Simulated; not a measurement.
Take a crystal in which Ga has been replaced by B on all its sites, with the cell rescaled by a rough guess (in some cases also distorted within its space group) and nothing relaxed:

```
Mg B
1.0
     3.02636    0.00000    0.00000
     0.00000    4.37911    0.00000
     0.00000    0.00000    4.53730
Mg B
2 2
Direct
  0.50000 0.00000 0.33964
  0.00000 0.50000 0.66036
  0.00000 0.00000 0.88997
  0.50000 0.50000 0.11003
```

The calculation used DFT PBEsol, scalar-relativistic, plane waves, PAW.

Cutoff 420 eV; k points 14×10×10 on the computed 4-atom cell (Γ-centred); Gaussian smearing, width 0.10 eV; no spin polarisation.

Q: What pressure does the cell carry?

A: The pressure is -8.3 GPa (positive in compression), so the cell would contract.

Q: Is it a metal on this mesh?

A: Yes, a band crosses the Fermi level.

Q: What is its energy against the elements in their standard states?

A: +1.169 eV/atom at this unrelaxed geometry, with the elements in the same functional.

Time and hardware: 3 timed runs behind this (inputs of 2 to 12 atoms) took 0.59 to 17 s of wall time each, on 1 to 8 threads (processor not recorded). Among them: PBEsol single point, 17 s on one thread. The program was a development build.
